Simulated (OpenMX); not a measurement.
# Pd (P6_3/mmc) in OpenMX: notebook

Aim: see how the results for Pd move with the level of theory and the settings. Levels: PBE, PBE+D3. Tasks: single point.

Program: OpenMX 3.8.5. These are calculated values, not measurements. Logs are shortened: lines on timing, memory, paths and dates and some standing lists are left out, and cuts for length are marked.

## 1. Starting point

The structure is hexagonal, space group P6_3/mmc (No. 194). The conventional cell has a = 2.784 Å, b = 2.784 Å, c = 4.629 Å, α = 90.00°, β = 90.00°, γ = 120.00°. Pd (site symmetry -6m2) is surrounded by 12 Pd at 2.78 to 2.82 Å.

This isn't the form of Pd at room conditions, which is fcc.

## 2. Single point, PBE

run.py reads:

```python
from ase.io import read
from ase.calculators.openmx import OpenMX

atoms = read('Pd.cif')

def calculator():
    omx = OpenMX(
        label='Pd',
        command='openmx',
        nohup=True,
        xc='GGA-PBE',
        kpts=(9, 9, 5),
        system_currentdirectory='./',
        data_path='./DFT_DATA13',
        level_of_fileout=0,
        definition_of_atomic_species=[['Pd', 'Pd7.0-s3p2d2', 'Pd_PBE13']],
        atoms_speciesandcoordinates_unit='Ang',
        atoms_speciesandcoordinates=[['1', 'Pd', '0', '0', '0', 8.0, 8.0], ['2', 'Pd', '0', '0', '0', 8.0, 8.0]],
        scf_spinpolarization='off',
        scf_electronictemperature=580.226,
        scf_energycutoff=400.0,
        scf_maxiter=100,
        scf_eigenvaluesolver='band',
        scf_mixing_type='rmm-diisk',
        scf_init_mixing_weight=0.05,
        scf_min_mixing_weight=0.001,
        scf_max_mixing_weight=0.3,
        scf_mixing_history=25,
        scf_mixing_startpulay=8,
        scf_criterion=1e-08,
    )
    return omx

atoms.calc = calculator()
print('stress_eV_A3', atoms.get_stress().round(8).tolist())
print('forces_eV_A', atoms.get_forces().round(6).tolist())
print('energy_eV', round(atoms.get_potential_energy(), 6))
```

Pd.cif reads:

```cif
data_Pd
_cell_length_a 2.78366505
_cell_length_b 2.78366505
_cell_length_c 4.62889300
_cell_angle_alpha 90.00000000
_cell_angle_beta 90.00000000
_cell_angle_gamma 120.00000000
_space_group_name_H-M_alt 'P1'
_space_group_name_Hall 'P 1'
_space_group_IT_number 1
loop_
_space_group_symop_operation_xyz
'x,y,z'
loop_
_atom_site_label
_atom_site_type_symbol
_atom_site_symmetry_multiplicity
_atom_site_Wyckoff_symbol
_atom_site_fract_x
_atom_site_fract_y
_atom_site_fract_z
_atom_site_occupancy
Pd1 Pd 1 a 0.3333333333 0.6666666667 0.2500000000 1
Pd2 Pd 1 a 0.6666666667 0.3333333333 0.7500000000 1
```

Potentials or basis: OpenMX 2013 PBE set, Pd7.0-s3p2d2, grid cutoff 400 Ry.

Run with:

```console
python run.py > run.log
```

The log of the run:

```text
Required cutoff energy (Ryd) for 3D-grids = 400.0000
      Used cutoff energy (Ryd) for 3D-grids = 428.0055, 428.0055, 404.5050
  Num. of grids of a-, b-, and c-axes = 30, 30, 56

  Num.Grid1.    30
  Num.Grid2.    30
  Num.Grid3.    56

  Cell_Volume =    209.622663251145 (Bohr^3)
  GridVol     =      0.004159179826 (Bohr^3)
  Cell vectors (bohr) of the grid cell (gtv)
    gtv_a =  0.175345472949,  0.000000000000,  0.000000000000
    gtv_b = -0.087672736475,  0.151853634013,  0.000000000000
    gtv_c =  0.000000000000,  0.000000000000,  0.156202489294
    |gtv_a| =  0.175345472949
    |gtv_b| =  0.175345472949
    |gtv_c| =  0.156202489294

***********************************************************

***********************************************************
                  SCF history at MD= 1
***********************************************************

   SCF=   1  NormRD=  1.000000000000  Uele= -29.454579205228
   SCF=   2  NormRD=  1.104416794975  Uele= -29.576838759227
   SCF=   3  NormRD=  1.049808449550  Uele= -29.618504589544
   SCF=   4  NormRD=  0.514517094800  Uele= -30.030268176754
   SCF=   5  NormRD=  0.220589573268  Uele= -30.278997118692
   SCF=   6  NormRD=  0.134328138626  Uele= -30.358542285649
   SCF=   7  NormRD=  0.092848475838  Uele= -30.386828460311
   SCF=   8  NormRD=  0.065567132315  Uele= -30.398644789225
   SCF=   9  NormRD=  0.008710973493  Uele= -30.408720302502
   SCF=  10  NormRD=  0.001408666693  Uele= -30.416287274820
   SCF=  11  NormRD=  0.000158027101  Uele= -30.415730053038
   SCF=  12  NormRD=  0.000043246276  Uele= -30.415718542672
   SCF=  13  NormRD=  0.000386400280  Uele= -30.415720791883
   SCF=  14  NormRD=  0.000001515449  Uele= -30.415722676930
   SCF=  15  NormRD=  0.000000367885  Uele= -30.415722094127
   SCF=  16  NormRD=  0.000000014490  Uele= -30.415721828829
   SCF=  17  NormRD=  0.000000002858  Uele= -30.415721820004

***********************************************************
        Total energy (Hartree) at MD = 1
***********************************************************

  Uele.        -30.415721820004

  Ukin.         85.029464513099
  UH0.       -3364.983532405591
  UH1.           0.008210451300
  Una.         -69.006038753262
  Unl.         -16.065241527315
  Uxc0.        -15.120414868479
  Uxc1.        -15.120414868479
  Ucore.      3197.893016200436
  Uhub.          0.000000000000
  Ucs.           0.000000000000
  Uzs.           0.000000000000
  Uzo.           0.000000000000
  Uef.           0.000000000000
  UvdW           0.000000000000
  Utot.       -197.364951258290

  Note:
[... 19 lines left out ...]
  (see also PRB 72, 045121(2005) for the energy contributions)

  Chemical potential (Hartree)      -0.212175667584

***********************************************************
           Eigenvalues (Hartree) of SCF KS-eq.
***********************************************************

   Chemical Potential (Hatree) =  -0.21217566758351
   Number of States            =  32.00000000000004
   Eigenvalues
              Up-spin           Down-spin

   kloop=0
   k1=  -0.44444 k2=  -0.44445 k3=  -0.40000

    1   -2.04121482780770  -2.04121482780770
    2   -2.04067899438804  -2.04067899438804
    3   -2.03428118422822  -2.03428118422822
    4   -2.03338943986294  -2.03338943986294
    5   -2.03180843231533  -2.03180843231533
    6   -2.03088715100135  -2.03088715100135
[... 16 lines left out ...]
   23    0.40305684891504   0.40305684891504
   24    0.40772383072550   0.40772383072550
   [... 14 higher levels ...]

   kloop=1
   k1=  -0.44444 k2=  -0.44445 k3=  -0.20000

    1   -2.04100176336271  -2.04100176336271
    2   -2.03974364983852  -2.03974364983852
    3   -2.03490095674053  -2.03490095674053
    4   -2.03330932516781  -2.03330932516781
    5   -2.03259471031053  -2.03259471031053
    6   -2.03071461210186  -2.03071461210186
[... 16 lines left out ...]
   23    0.34530222626862   0.34530222626862
   24    0.38416851675745   0.38416851675745
   [... 14 higher levels ...]

   [... 200 further k-points ...]

   kloop=202
   k1=   0.00000 k2=  -0.00000 k3=   0.00000

    1   -2.03924278526987  -2.03924278526987
    2   -2.03094833574196  -2.03094833574196
    3   -2.03084552154871  -2.03084552154871
    4   -2.02998998850126  -2.02998998850126
    5   -2.02988698231175  -2.02988698231175
    6   -2.02846017928932  -2.02846017928932
[... 16 lines left out ...]
   23    0.72514561839903   0.72514561839903
   24    0.88220559540374   0.88220559540374
   [... 14 higher levels ...]

***********************************************************
                   Mulliken populations
***********************************************************

  Total spin moment (muB)   0.000000000

                    Up spin      Down spin     Sum           Diff
      1   Pd      8.000000000  8.000000000  16.000000000   0.000000000
      2   Pd      8.000000000  8.000000000  16.000000000   0.000000000

 Sum of MulP: up   =    16.00000 down          =    16.00000
              total=    32.00000 ideal(neutral)=    32.00000

  Decomposed Mulliken populations

    1   Pd          Up spin      Down spin     Sum           Diff
            multiple
  s           0    0.290321895  0.290321895   0.580643791   0.000000000
   sum over m      0.290321895  0.290321895   0.580643791   0.000000000
  s           1   -0.015690115 -0.015690115  -0.031380230   0.000000000
   sum over m     -0.015690115 -0.015690115  -0.031380230   0.000000000
  s           2    0.000419245  0.000419245   0.000838490   0.000000000
   sum over m      0.000419245  0.000419245   0.000838490   0.000000000
   sum over m+mul  0.275051025  0.275051025   0.550102051   0.000000000
  px          0    0.996580630  0.996580630   1.993161259   0.000000000
  py          0    0.996582764  0.996582764   1.993165529   0.000000000
  pz          0    0.996754561  0.996754561   1.993509122   0.000000000
   sum over m      2.989917955  2.989917955   5.979835910   0.000000000
  px          1    0.088452114  0.088452114   0.176904229   0.000000000
  py          1    0.088504428  0.088504428   0.177008856   0.000000000
  pz          1    0.087682846  0.087682846   0.175365692   0.000000000
   sum over m      0.264639388  0.264639388   0.529278776   0.000000000
   sum over m+mul  3.254557343  3.254557343   6.509114686   0.000000000
  d3z^2-r^2   0    0.883586079  0.883586079   1.767172157   0.000000000
  dx^2-y^2    0    0.892719914  0.892719914   1.785439827   0.000000000
  dxy         0    0.893930062  0.893930062   1.787860124   0.000000000
  dxz         0    0.925682188  0.925682188   1.851364376   0.000000000
  dyz         0    0.925471986  0.925471986   1.850943971   0.000000000
   sum over m      4.521390228  4.521390228   9.042780456   0.000000000
  d3z^2-r^2   1   -0.013175311 -0.013175311  -0.026350623   0.000000000
  dx^2-y^2    1   -0.011282116 -0.011282116  -0.022564232   0.000000000
  dxy         1   -0.011168191 -0.011168191  -0.022336383   0.000000000
  dxz         1   -0.007690409 -0.007690409  -0.015380817   0.000000000
  dyz         1   -0.007682569 -0.007682569  -0.015365138   0.000000000
   sum over m     -0.050998597 -0.050998597  -0.101997193   0.000000000
   sum over m+mul  4.470391631  4.470391631   8.940783263   0.000000000

    2   Pd          Up spin      Down spin     Sum           Diff
            multiple
  s           0    0.290321895  0.290321895   0.580643791   0.000000000
   sum over m      0.290321895  0.290321895   0.580643791   0.000000000
  s           1   -0.015690115 -0.015690115  -0.031380230   0.000000000
   sum over m     -0.015690115 -0.015690115  -0.031380230   0.000000000
  s           2    0.000419245  0.000419245   0.000838490   0.000000000
   sum over m      0.000419245  0.000419245   0.000838490   0.000000000
   sum over m+mul  0.275051025  0.275051025   0.550102051   0.000000000
  px          0    0.996580630  0.996580630   1.993161259   0.000000000
  py          0    0.996582764  0.996582764   1.993165529   0.000000000
  pz          0    0.996754561  0.996754561   1.993509122   0.000000000
   sum over m      2.989917955  2.989917955   5.979835910   0.000000000
  px          1    0.088452114  0.088452114   0.176904229   0.000000000
  py          1    0.088504428  0.088504428   0.177008856   0.000000000
  pz          1    0.087682846  0.087682846   0.175365692   0.000000000
   sum over m      0.264639388  0.264639388   0.529278776   0.000000000
   sum over m+mul  3.254557343  3.254557343   6.509114686   0.000000000
  d3z^2-r^2   0    0.883586079  0.883586079   1.767172157   0.000000000
  dx^2-y^2    0    0.892719914  0.892719914   1.785439828   0.000000000
  dxy         0    0.893930062  0.893930062   1.787860124   0.000000000
  dxz         0    0.925682188  0.925682188   1.851364376   0.000000000
  dyz         0    0.925471986  0.925471986   1.850943971   0.000000000
   sum over m      4.521390228  4.521390228   9.042780456   0.000000000
  d3z^2-r^2   1   -0.013175311 -0.013175311  -0.026350623   0.000000000
  dx^2-y^2    1   -0.011282116 -0.011282116  -0.022564232   0.000000000
  dxy         1   -0.011168191 -0.011168191  -0.022336383   0.000000000
  dxz         1   -0.007690409 -0.007690409  -0.015380817   0.000000000
  dyz         1   -0.007682569 -0.007682569  -0.015365138   0.000000000
   sum over m     -0.050998597 -0.050998597  -0.101997193   0.000000000
   sum over m+mul  4.470391631  4.470391631   8.940783263   0.000000000

***********************************************************
       xyz-coordinates (Ang) and forces (Hartree/Bohr)
***********************************************************

<coordinates.forces
  2
    1    Pd    -0.00000   1.60715   1.15722  -0.000076411006  0.000028268299 -0.000000005082
    2    Pd     1.39183   0.80357   3.47167   0.000076411006 -0.000028268299  0.000000005082
coordinates.forces>

***********************************************************
       Fractional coordinates of the final structure
***********************************************************

     1     Pd     0.33333333330000   0.66666666670000   0.25000000000000
     2     Pd     0.66666666670000   0.33333333330000   0.75000000000000
```

Run time: 76 s. Hardware: 1 thread of AMD EPYC 9R45 (Zen 5), shared host; peak memory 0.7 GiB.

Results:

| Property | Result |
| --- | --- |
| Free energy | -5370.6255 eV |
| Pressure | 2.3 GPa |
| Largest force | 0.004 eV/Å |
| Band gap on the k mesh | none (metal or under the smearing width) |

Forces on the atoms (eV/Å):
```
Pd  -0.004  0.001  0.000
Pd   0.004 -0.001  0.000
```

Caveat: the basis of atomic orbitals isn't converged, which shifts pressures, moduli and gaps.

## 3. Single point, PBE+D3

Changes to run.py since step 2:

```diff
@@ -2,2 +2,4 @@
 from ase.calculators.openmx import OpenMX
+from ase.calculators.mixing import SumCalculator
+from dftd3.ase import DFTD3
 
@@ -31,3 +33,3 @@
     )
-    return omx
+    return SumCalculator([omx, DFTD3(method='pbe', damping='d3zero')])
 
@@ -37 +39,2 @@
 print('energy_eV', round(atoms.get_potential_energy(), 6))
+print('dispersion_eV', round(atoms.calc.mixer.calcs[1].get_potential_energy(atoms), 6))
```

Pd.cif is that of step 2.

Potentials or basis: OpenMX 2013 PBE set, Pd7.0-s3p2d2, grid cutoff 400 Ry.

Run with:

```console
python run.py > run.log
```

Run time: 79 s. Hardware: 1 thread of AMD EPYC 9R45 (Zen 5), shared host; peak memory 0.7 GiB.

The run converged. Its results:

| Property | Result |
| --- | --- |
| Free energy | -5371.7271 eV |
| Pressure | -4.8 GPa |
| Largest force | 0.004 eV/Å |
| Band gap on the k mesh | none (metal or under the smearing width) |
| Dispersion energy per atom | -0.551 eV |

Forces in eV/Å, atoms in the order of the input:
```
Pd  -0.004  0.001  0.000
Pd   0.004 -0.001  0.000
```

Levels at points of the mesh, in eV from the Fermi level:
| k point | band 13 | band 14 | band 15 | band 16 | band 17 | band 18 | band 19 | band 20 |
| --- | --- | --- | --- | --- | --- | --- | --- | --- |
| (0.00, 0.00, 0.00) | -2.18 | -1.55 | -1.55 | -0.26 | -0.25 | 1.01 | 6.68 | 11.00 |

Caveat: the basis of atomic orbitals isn't converged, which shifts pressures, moduli and gaps; pairwise dispersion overbinds metals, which lowers pressure and volume.
